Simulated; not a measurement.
**CaBr2: input, output and frames of a trajectory**

Computed with DFT PBE, scalar-relativistic, plane waves, PAW. The runs took a 420 eV cutoff, a shifted (0.5, 0.5, 0.0 steps) 2×2×1 mesh and Fermi–Dirac smearing (0.039 eV). The mesh is coarse. No spin polarisation.

18 atoms, starting at 1.01 times the perfect crystal's volume (space group Pnnm, the cell as given, not relaxed at this level); Nosé–Hoover thermostat at 450 K, fixed cell; 28 steps of 12 fs. The run is short and not equilibrated. The time step is too long for these atoms, so the motion is inaccurate.

The run converged.

Command:
```bash
dft run input.yaml --threads 4 --pin off --max-ram 5120MiB --backend cpu --events-out ev --progress --plain --runs-dir out
```

Input:
```yaml
crystal:
  lattice:
    - [6.6058739148, 0.0, -4.3564253551]
    - [0.0, 6.8938274102, -4.3564253551]
    - [6.6058739148, 6.8938274102, 4.3564253551]
  atoms:
    - { symbol: Ca, position: [0.0, 0.0, 0.0] }
    - { symbol: Ca, position: [0.6666666667, 0.6666666667, 0.3333333333] }
    - { symbol: Ca, position: [0.3333333333, 0.3333333333, 0.6666666667] }
    - { symbol: Ca, position: [0.0, 0.0, 0.5] }
    - { symbol: Ca, position: [0.6666666667, 0.6666666667, 0.8333333333] }
    - { symbol: Ca, position: [0.3333333333, 0.3333333333, 0.1666666667] }
    - { symbol: Br, position: [0.075, 0.125, 0.2] }
    - { symbol: Br, position: [0.7416666667, 0.7916666667, 0.5333333333] }
    - { symbol: Br, position: [0.4083333333, 0.4583333333, 0.8666666667] }
    - { symbol: Br, position: [0.2583333333, 0.2083333333, 0.4666666667] }
    - { symbol: Br, position: [0.925, 0.875, 0.8] }
    - { symbol: Br, position: [0.5916666667, 0.5416666667, 0.1333333333] }
    - { symbol: Br, position: [0.2916666667, 0.6916666667, 0.4833333333] }
    - { symbol: Br, position: [0.9583333333, 0.3583333333, 0.8166666667] }
    - { symbol: Br, position: [0.625, 0.025, 0.15] }
    - { symbol: Br, position: [0.7083333333, 0.3083333333, 0.5166666667] }
    - { symbol: Br, position: [0.375, 0.975, 0.85] }
    - { symbol: Br, position: [0.0416666667, 0.6416666667, 0.1833333333] }
basis:
  ecutwfc: 420
kpoints:
  mp_grid: { grid: [2, 2, 1], shift: [0.5, 0.5, 0.0] }
hamiltonian:
  xc: pbe
scf:
  occupations: { method: fermi_dirac, width: 0.0388 }
  lower_state_search: "off"
  convergence: { dr2_threshold: 1.0e-07 }
output:
  forces: true
  stress: true
md:
  timestep: 12.0
  n_steps: 28
  ensemble: nvt_nose_hoover
  temperature: 450.0
  initial_velocities: maxwell_boltzmann
  seed: 82769
```

Output (its end):
```
...
SCF converged after 7 iterations
Free energy (F): -44335.262377 eV
Harris-Foulkes:  -44335.262377 eV  (|F-HF|=1.02e-8)
Internal energy: -44335.262377 eV  (E = F + TS)
E sigma→0 (E₀):  -44335.262377 eV
Fermi energy:    4.498269 eV
--- Per-component energies (eV) ---
  E_band       = -1288.829067
  E_kinetic    = 3273.877349
  E_local      = -8288.624349  (includes V_loc(G=0)·N_el)
  E_nonlocal   = 1224.718809
  E_hartree    = 2652.866697
  E_xc         = -4005.048154
  E_vxc        = -2279.116900  (∫ρ·V_xc dr)
  E_paw        = -32108.814707  (= ΣΔE_a)
  E_vpaw       = -525.417362  (= ΣTr[D̂ρ^β])
  E_aug_tail   = -0.000039  (compensation charges beyond the density's cutoff)
  E_ewald      = -7084.237983
  E_smearing   = -0.000000  (= −TS)
  E_closure    = 0.000000  (closes the sum)
  Σ components = -44335.262377   (vs F -44335.262377, Δ=0.00e0)
--- Forces (eV/Å), atoms counted from 1 ---
  atom   1  Ca    -0.24273161     0.37844238     0.68606989
  atom   2  Ca    -0.34408175    -0.25678367     0.18036744
  atom   3  Ca    -0.11114479     0.44259530    -0.60797622
  atom   4  Ca     0.45120688    -0.12016816     0.01751928
  atom   5  Ca     0.11365928     0.03258584    -0.31028050
  atom   6  Ca     0.64269865    -0.02005841    -0.96370118
  atom   7  Br    -0.67801460    -0.43559196     0.69497606
  atom   8  Br     0.37519058     0.45990076     0.37437956
  atom   9  Br    -0.24949150    -0.24105435     0.05133915
  atom  10  Br     0.19346214     0.34665680     0.16303055
  atom  11  Br    -0.33805387    -0.37297472     0.25230336
  atom  12  Br    -0.07840985     0.23625026    -0.03939399
  atom  13  Br     0.35835029    -0.35855981    -0.24237393
  atom  14  Br    -0.33246042     0.17292251    -0.30539069
  atom  15  Br     0.14618920    -0.10959792     0.03837320
  atom  16  Br    -0.47855880     0.34274809    -0.00259578
  atom  17  Br     0.72922053    -0.64914449    -0.36325885
  atom  18  Br    -0.15698207     0.15190723     0.37659793
  max |Σ_I F_I| component: 7.57e-5 eV/Å
--- Stress (GPa, compression-positive) ---
        1.035233       0.211952       0.001758
        0.211952       0.991557      -0.202482
        0.001758      -0.202482       0.853577
  P = ⅓ Tr σ = 0.9601 GPa (9.601 kbar)
--- MD trajectory: 28 steps, t = 0.0 → 336.0 fs ---
  final state: T = 532.7 K   F+E_penalty+E_count = -44335.26237658 eV   E_kin = 1.170531 eV
  conserved energy: peak-to-peak 3.728e-2 eV (2.071e-3 eV/atom) over 336.0 fs
```

Frames along the run (Å, eV/Å; dE is the potential energy from the first frame):

```xyz
18
Lattice="6.606 0.000 -4.356 0.000 6.894 -4.356 6.606 6.894 4.356" Properties=species:S:1:pos:R:3:forces:R:3 pbc="T T T" time_fs=0.00 dE_eV=0.0000 T_K=450
Ca    0.000    0.000    0.000    0.000    0.000    0.000
Ca    6.606    6.894   -4.356    0.000    0.000    0.000
Ca    6.606    6.894    0.000    0.000    0.000    0.000
Ca    3.303    3.447    2.178    0.000    0.000    0.000
Ca    9.909   10.341   -2.178    0.000    0.000    0.000
Ca    3.303    3.447   -2.178    0.000    0.000    0.000
Br    1.817    2.240    0.000    0.029    0.073   -0.011
Br    8.422    9.134   -4.356    0.029    0.073   -0.011
Br    8.422    9.134    0.000    0.029    0.073   -0.011
Br    4.789    4.653    0.000   -0.029   -0.073    0.011
Br   11.395   11.547   -4.356   -0.029   -0.073    0.011
Br    4.789    4.653   -4.356   -0.029   -0.073    0.011
Br    5.120    8.100   -2.178    0.024   -0.060    0.000
Br   11.725    8.100   -2.178    0.024   -0.060    0.000
Br    5.120    1.206   -2.178    0.024   -0.060    0.000
Br    8.092    5.687   -2.178   -0.024    0.060    0.000
Br    8.092   12.581   -2.178   -0.024    0.060    0.000
Br    1.486    5.687   -2.178   -0.024    0.060    0.000
18
Lattice="6.606 0.000 -4.356 0.000 6.894 -4.356 6.606 6.894 4.356" Properties=species:S:1:pos:R:3:forces:R:3 pbc="T T T" time_fs=36.00 dE_eV=0.5688 T_K=206
Ca    0.107    0.157    0.011   -0.291   -0.875    0.624
Ca    6.675    6.835   -4.296   -0.272    0.082   -0.359
Ca    6.601    6.936    0.005    0.225   -0.460   -0.307
Ca    3.293    3.304    2.091    0.244    0.589    0.405
Ca    9.942   10.275   -2.352    0.165    0.305    0.722
Ca    3.201    3.291   -2.175    0.512    0.699   -0.145
Br    1.760    2.310    0.003   -0.042    0.140    0.036
Br    8.374    9.189   -4.375   -0.086   -0.055   -0.130
Br    8.417    9.177    0.018   -0.107   -0.071   -0.515
Br    4.722    4.674    0.007    0.076   -0.062   -0.077
Br   11.347   11.646   -4.339    0.027   -0.111   -0.244
Br    4.846    4.682   -4.389   -0.409   -0.420   -0.011
Br    5.085    8.066   -2.239    0.183   -0.181    0.194
Br   11.926    8.010   -2.154   -0.779    0.608   -0.119
Br    5.025    1.197   -2.138    0.403   -0.302   -0.006
Br    8.086    5.567   -2.284    0.007    0.170    0.506
Br    8.081   12.660   -2.112    0.250   -0.276   -0.196
Br    1.553    5.659   -2.045   -0.106    0.220   -0.378
18
Lattice="6.606 0.000 -4.356 0.000 6.894 -4.356 6.606 6.894 4.356" Properties=species:S:1:pos:R:3:forces:R:3 pbc="T T T" time_fs=60.00 dE_eV=0.6097 T_K=199
Ca    0.135    0.131    0.113   -0.250   -0.683    0.280
Ca    6.680    6.808   -4.310   -0.269    0.231   -0.215
Ca    6.631    6.895   -0.038    0.203   -0.381   -0.108
Ca    3.324    3.297    2.094    0.176    0.486    0.371
Ca    9.989   10.277   -2.360    0.036    0.177    0.654
Ca    3.211    3.292   -2.196    0.441    0.565   -0.075
Br    1.719    2.368    0.008   -0.034    0.041    0.018
Br    8.335    9.223   -4.397    0.002   -0.055   -0.012
Br    8.406    9.202   -0.009   -0.105   -0.099   -0.505
Br    4.682    4.683    0.005    0.192   -0.023   -0.119
Br   11.316   11.705   -4.346    0.051   -0.148   -0.253
Br    4.853    4.668   -4.412   -0.416   -0.433    0.020
Br    5.075    8.028   -2.266    0.192   -0.182    0.235
Br   12.004    7.994   -2.147   -0.787    0.626   -0.110
Br    4.992    1.167   -2.111    0.412   -0.291    0.002
Br    8.081    5.499   -2.317   -0.068    0.306    0.552
Br    8.093   12.693   -2.081    0.303   -0.363   -0.207
Br    1.590    5.657   -1.984   -0.080    0.225   -0.529
18
Lattice="6.606 0.000 -4.356 0.000 6.894 -4.356 6.606 6.894 4.356" Properties=species:S:1:pos:R:3:forces:R:3 pbc="T T T" time_fs=96.00 dE_eV=0.5228 T_K=297
Ca    0.127   -0.060    0.316    0.080    0.335   -0.812
Ca    6.623    6.827   -4.372    0.036    0.230    0.286
Ca    6.730    6.741   -0.117   -0.001    0.146    0.430
Ca    3.413    3.393    2.186   -0.118   -0.204   -0.058
Ca   10.064   10.315   -2.220   -0.323   -0.242   -0.217
Ca    3.329    3.418   -2.246   -0.097   -0.267    0.108
Br    1.650    2.460    0.018    0.172   -0.301    0.030
Br    8.277    9.271   -4.430    0.209   -0.047    0.201
Br    8.377    9.229   -0.113    0.018   -0.084   -0.010
Br    4.646    4.696   -0.014    0.336    0.044   -0.077
Br   11.272   11.777   -4.388   -0.001   -0.244    0.016
Br    4.813    4.592   -4.442    0.076   -0.002    0.268
Br    5.083    7.946   -2.277    0.015    0.016    0.269
Br   12.030    8.048   -2.150   -0.401    0.254   -0.111
Br    4.989    1.083   -2.068    0.066   -0.005   -0.054
Br    8.061    5.436   -2.301   -0.222    0.506    0.171
Br    8.151   12.699   -2.058    0.157   -0.271   -0.094
Br    1.640    5.684   -1.955   -0.003    0.135   -0.347
18
Lattice="6.606 0.000 -4.356 0.000 6.894 -4.356 6.606 6.894 4.356" Properties=species:S:1:pos:R:3:forces:R:3 pbc="T T T" time_fs=120.00 dE_eV=0.8530 T_K=192
Ca    0.127   -0.165    0.345    0.160    0.741   -1.012
Ca    6.582    6.883   -4.378    0.354   -0.022    0.365
Ca    6.807    6.641   -0.110   -0.195    0.491    0.596
Ca    3.463    3.445    2.253   -0.334   -0.527   -0.449
Ca   10.069   10.309   -2.136   -0.419   -0.392   -0.860
Ca    3.411    3.483   -2.267   -0.462   -0.628    0.297
Br    1.612    2.505    0.028    0.317   -0.383    0.026
Br    8.250    9.302   -4.439    0.249   -0.055    0.225
Br    8.356    9.241   -0.197   -0.055   -0.177    0.343
Br    4.649    4.708   -0.035    0.336    0.024    0.108
Br   11.240   11.810   -4.421    0.013   -0.208    0.270
Br    4.784    4.530   -4.444    0.573    0.428    0.399
Br    5.092    7.884   -2.260   -0.134    0.200    0.364
Br   12.008    8.115   -2.163   -0.178   -0.009   -0.125
Br    4.997    1.017   -2.040   -0.169    0.194   -0.260
Br    8.028    5.433   -2.269   -0.058    0.369   -0.155
Br    8.210   12.677   -2.051    0.013   -0.132   -0.035
Br    1.675    5.718   -1.969   -0.009    0.086   -0.096
18
Lattice="6.606 0.000 -4.356 0.000 6.894 -4.356 6.606 6.894 4.356" Properties=species:S:1:pos:R:3:forces:R:3 pbc="T T T" time_fs=156.00 dE_eV=0.6493 T_K=322
Ca    0.168   -0.140    0.151    0.008    0.574   -0.092
Ca    6.609    6.957   -4.305    0.258   -0.365   -0.060
Ca    6.876    6.614    0.047   -0.328    0.547    0.033
Ca    3.456    3.392    2.236   -0.249   -0.281   -0.483
Ca    9.985   10.214   -2.212    0.108    0.157   -0.338
Ca    3.420    3.428   -2.225   -0.424   -0.357    0.091
Br    1.594    2.525    0.047    0.313   -0.371   -0.051
Br    8.241    9.346   -4.423    0.168   -0.042    0.130
Br    8.309    9.235   -0.282   -0.161   -0.276    0.618
Br    4.696    4.729   -0.051    0.179   -0.137    0.310
Br   11.192   11.836   -4.439    0.090   -0.188    0.153
Br    4.810    4.483   -4.402    0.253    0.222    0.003
Br    5.087    7.814   -2.182   -0.244    0.412    0.391
Br   11.954    8.217   -2.199    0.209   -0.420   -0.101
Br    4.989    0.935   -2.033   -0.093    0.252   -0.348
Br    7.970    5.474   -2.238    0.216    0.139   -0.067
Br    8.307   12.626   -2.044   -0.075    0.044    0.021
Br    1.727    5.785   -2.007   -0.228    0.091   -0.212
18
Lattice="6.606 0.000 -4.356 0.000 6.894 -4.356 6.606 6.894 4.356" Properties=species:S:1:pos:R:3:forces:R:3 pbc="T T T" time_fs=180.00 dE_eV=0.6467 T_K=356
Ca    0.203   -0.016   -0.028   -0.323    0.036    0.578
Ca    6.678    6.951   -4.251   -0.201   -0.329   -0.313
Ca    6.869    6.692    0.180   -0.281    0.237   -0.556
Ca    3.403    3.297    2.138    0.112    0.189    0.021
Ca    9.930   10.159   -2.342    0.346    0.486    0.395
Ca    3.349    3.317   -2.173   -0.031    0.159   -0.297
Br    1.608    2.507    0.057    0.120   -0.223   -0.177
Br    8.249    9.373   -4.399   -0.114   -0.159   -0.185
Br    8.264    9.206   -0.291    0.066   -0.095    0.510
Br    4.748    4.733   -0.038   -0.017   -0.317    0.245
Br   11.164   11.838   -4.435    0.168   -0.227   -0.146
Br    4.856    4.473   -4.366   -0.107   -0.038   -0.030
Br    5.063    7.798   -2.092   -0.122    0.395    0.134
Br   11.929    8.257   -2.235    0.348   -0.514    0.004
Br    4.973    0.900   -2.059    0.084    0.249   -0.183
Br    7.946    5.518   -2.223    0.351   -0.003    0.244
Br    8.370   12.592   -2.037   -0.125    0.142    0.033
Br    1.747    5.841   -2.051   -0.272    0.010   -0.277
18
Lattice="6.606 0.000 -4.356 0.000 6.894 -4.356 6.606 6.894 4.356" Properties=species:S:1:pos:R:3:forces:R:3 pbc="T T T" time_fs=216.00 dE_eV=1.0445 T_K=222
Ca    0.166    0.158   -0.150   -0.447   -0.881    0.819
Ca    6.725    6.865   -4.251   -0.415   -0.042   -0.298
Ca    6.793    6.847    0.237    0.031   -0.703   -0.778
Ca    3.364    3.211    2.015    0.422    0.596    0.764
Ca    9.937   10.202   -2.430    0.292    0.405    0.695
Ca    3.242    3.198   -2.180    0.357    0.588   -0.522
Br    1.642    2.454    0.045   -0.113    0.138   -0.348
Br    8.242    9.391   -4.392   -0.289   -0.350   -0.336
Br    8.208    9.157   -0.240    0.545    0.429    0.231
Br    4.824    4.695    0.014   -0.243   -0.440    0.031
Br   11.145   11.812   -4.453    0.303   -0.152   -0.320
Br    4.914    4.451   -4.312   -0.246   -0.158   -0.046
Br    5.011    7.824   -1.937    0.088    0.205   -0.288
Br   11.930    8.259   -2.285   -0.055   -0.128    0.295
Br    4.960    0.878   -2.122    0.154    0.267   -0.029
Br    7.957    5.584   -2.166    0.409   -0.116    0.250
Br    8.444   12.564   -2.023   -0.569    0.521    0.034
Br    1.743    5.928   -2.155   -0.224   -0.179   -0.153
18
Lattice="6.606 0.000 -4.356 0.000 6.894 -4.356 6.606 6.894 4.356" Properties=species:S:1:pos:R:3:forces:R:3 pbc="T T T" time_fs=240.00 dE_eV=0.7605 T_K=384
Ca    0.061    0.148   -0.096   -0.118   -0.681    0.418
Ca    6.687    6.789   -4.306   -0.106    0.159   -0.035
Ca    6.736    6.858    0.144    0.148   -0.754   -0.260
Ca    3.403    3.247    2.046   -0.037    0.391    0.523
Ca    9.997   10.308   -2.371   -0.073   -0.040    0.297
Ca    3.220    3.209   -2.272    0.176    0.450   -0.065
Br    1.659    2.424    0.008    0.077    0.182   -0.231
Br    8.212    9.374   -4.416    0.007   -0.288    0.040
Br    8.211    9.154   -0.180    0.611    0.525    0.051
Br    4.859    4.630    0.056   -0.228   -0.321   -0.155
Br   11.158   11.778   -4.492    0.344   -0.057   -0.191
Br    4.935    4.423   -4.277   -0.162   -0.083   -0.134
Br    4.980    7.863   -1.849    0.096    0.054   -0.535
Br   11.932    8.243   -2.299   -0.218   -0.005    0.314
Br    4.964    0.886   -2.171    0.064    0.242    0.097
Br    8.001    5.622   -2.103    0.271   -0.044   -0.176
Br    8.453   12.586   -2.009   -0.705    0.584    0.006
Br    1.719    5.976   -2.245   -0.148   -0.312    0.036
18
Lattice="6.606 0.000 -4.356 0.000 6.894 -4.356 6.606 6.894 4.356" Properties=species:S:1:pos:R:3:forces:R:3 pbc="T T T" time_fs=276.00 dE_eV=0.9257 T_K=390
Ca   -0.117   -0.015    0.063    0.517    0.375   -0.815
Ca    6.612    6.720   -4.396    0.272    0.456    0.196
Ca    6.679    6.709   -0.032   -0.036    0.176    0.955
Ca    3.430    3.383    2.204   -0.782   -0.468   -0.491
Ca   10.067   10.456   -2.210   -0.405   -0.436   -0.216
Ca    3.217    3.334   -2.401   -0.222    0.035    1.041
Br    1.698    2.397   -0.080    0.157    0.097    0.033
Br    8.166    9.308   -4.447    0.184   -0.168    0.309
Br    8.289    9.210   -0.082    0.101    0.025   -0.364
Br    4.887    4.484    0.100   -0.097   -0.074   -0.367
Br   11.223   11.718   -4.569    0.270    0.016    0.596
Br    4.955    4.371   -4.243    0.324    0.261   -0.304
Br    4.941    7.932   -1.781    0.088   -0.098   -0.707
Br   11.908    8.214   -2.283   -0.156   -0.055    0.123
Br    4.973    0.932   -2.230   -0.239    0.248    0.534
Br    8.110    5.676   -2.038    0.253   -0.077   -0.906
Br    8.376   12.693   -1.989   -0.391    0.164   -0.158
Br    1.665    6.010   -2.378    0.160   -0.477    0.542
18
Lattice="6.606 0.000 -4.356 0.000 6.894 -4.356 6.606 6.894 4.356" Properties=species:S:1:pos:R:3:forces:R:3 pbc="T T T" time_fs=300.00 dE_eV=0.9422 T_K=423
Ca   -0.167   -0.088    0.064    0.463    0.882   -0.766
Ca    6.598    6.744   -4.430    0.174    0.402    0.216
Ca    6.639    6.611   -0.019   -0.106    0.423    0.658
Ca    3.328    3.419    2.256   -0.586   -0.674   -0.696
Ca   10.052   10.491   -2.122   -0.408   -0.384   -0.362
Ca    3.186    3.440   -2.337    0.014   -0.013    0.856
Br    1.739    2.388   -0.143   -0.022    0.034    0.275
Br    8.149    9.246   -4.444    0.197   -0.021    0.356
Br    8.361    9.259   -0.039   -0.129   -0.175   -0.458
Br    4.897    4.371    0.100   -0.056    0.040   -0.308
Br   11.294   11.674   -4.582   -0.027   -0.310    0.721
Br    4.991    4.353   -4.243    0.361    0.328   -0.170
Br    4.922    7.973   -1.794    0.271   -0.256   -0.530
Br   11.876    8.189   -2.258   -0.182   -0.004    0.003
Br    4.963    0.985   -2.230   -0.143    0.126    0.462
Br    8.208    5.710   -2.062   -0.064    0.190   -0.674
Br    8.282   12.789   -1.987   -0.017   -0.196   -0.292
Br    1.636    5.993   -2.431    0.262   -0.391    0.709
18
Lattice="6.606 0.000 -4.356 0.000 6.894 -4.356 6.606 6.894 4.356" Properties=species:S:1:pos:R:3:forces:R:3 pbc="T T T" time_fs=336.00 dE_eV=0.8378 T_K=533
Ca   -0.149    0.018   -0.087   -0.243    0.378    0.686
Ca    6.604    6.869   -4.427   -0.344   -0.257    0.180
Ca    6.550    6.566    0.133   -0.111    0.443   -0.608
Ca    3.049    3.316    2.181    0.451   -0.120    0.018
Ca    9.936   10.458   -2.074    0.114    0.033   -0.310
Ca    3.167    3.607   -2.075    0.643   -0.020   -0.964
Br    1.790    2.369   -0.195   -0.678   -0.436    0.695
Br    8.150    9.151   -4.390    0.375    0.460    0.374
Br    8.457    9.313   -0.022   -0.249   -0.241    0.051
Br    4.908    4.201    0.066    0.193    0.347    0.163
Br   11.396   11.558   -4.517   -0.338   -0.373    0.252
Br    5.088    4.366   -4.263   -0.078    0.236   -0.039
Br    4.929    8.003   -1.881    0.358   -0.359   -0.242
Br   11.799    8.151   -2.223   -0.332    0.173   -0.305
Br    4.933    1.084   -2.177    0.146   -0.110    0.038
Br    8.346    5.794   -2.178   -0.479    0.343   -0.003
Br    8.142   12.910   -2.025    0.729   -0.649   -0.363
Br    1.618    5.922   -2.427   -0.157    0.152    0.377
```

Wall times with 18 atoms in the input: PBE single point, 4.2 s; PBE dynamics run, 96 s. They ran on 4 threads (processor not recorded). This isn't a like-for-like benchmark. The program was a development build.
